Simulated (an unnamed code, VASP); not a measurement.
# One calculation of CdH2O2, two programs

Contents of INCAR:

```
  PREC = Accurate
  ENCUT = 520
  EDIFF = 1E-6
  ISMEAR = 0
  SIGMA = 0.1
  LREAL = False
  LASPH = True
  NELM = 100
  ALGO = Normal
  ISIF = 2
  LWAVE = False
  LCHARG = False
  GGA = PE
  IVDW = 12
  NBANDS = 21
```

The input KPOINTS:

```
Automatic mesh
0
Gamma
  6 6 4
```

File POSCAR:

```
CdH2O2
1.0
    3.5155259648      0.0000000000      0.0000000000
   -1.7577629824      3.0445347931      0.0000000000
    0.0000000000      0.0000000000      4.6429792900
Cd H O
1 2 2
Direct
    0.0000000000      0.0000000000      0.0000000000
    0.6666666700      0.3333333300      0.5509607200
    0.3333333300      0.6666666700      0.4490392800
    0.6666666700      0.3333333300      0.7593720000
    0.3333333300      0.6666666700      0.2406280000
```

Input for the unnamed code:

```yaml
crystal:
  lattice:
    - [3.5155259648, 0.0, 0.0]
    - [-1.7577629824, 3.0445347931, 0.0]
    - [0.0, 0.0, 4.64297929]
  atoms:
    - { symbol: Cd, position: [0.0, 0.0, 0.0] }
    - { symbol: H, position: [0.66666667, 0.33333333, 0.55096072] }
    - { symbol: H, position: [0.33333333, 0.66666667, 0.44903928] }
    - { symbol: O, position: [0.66666667, 0.33333333, 0.759372] }
    - { symbol: O, position: [0.33333333, 0.66666667, 0.240628] }
basis:
  ecutwfc: 420
kpoints:
  mp_grid: { grid: [6, 6, 4] }
hamiltonian:
  xc: pbe
  dispersion: d3bj
scf:
  occupations: { method: gaussian, width: 0.1 }
output:
  forces: true
  stress: true
  eigenvalues: true
```

The cell comes from a database or a generator and needn't be the stable form of this composition.

Alike in both runs: task single point; functional PBE; dispersion D3(BJ); k mesh 6 × 6 × 4; occupations gaussian, width 0.1 eV; no spin polarisation.

|  | VASP | unnamed code |
| --- | --- | --- |
| version | VASP 6.6.1 | unnamed code |
| potentials or method | VASP PAW PBE potentials, release 64 (Cd, H, O) | scalar-relativistic, plane waves, PAW |
| plane-wave cutoff (eV) | 520 | 420 |
| valence electrons in the cell | 26 | 34 |

|  | VASP | unnamed code | unnamed code less VASP |
| --- | --- | --- | --- |
| gap on the k mesh at the Fermi level (eV) | 1.75 | 1.76 | +0.012 |
| least direct gap on the mesh (eV) | 2.09 | 2.10 | +0.011 |
| pressure (GPa) | 2.1 | 1.3 | -0.75 |
| largest component of the traceless stress (GPa) | 0.46 | 0.14 | -0.323 |
| rms of the force components (eV/Å) | 0.169 | 0.124 | -0.0446 |

Atom by atom the forces differ by 0.048 eV/Å (rms over components). The two sets of potentials don't hold the same shells in valence.

A k mesh can miss the band edges. A hybrid or GW would open this gap; PBE tends to underestimate it.
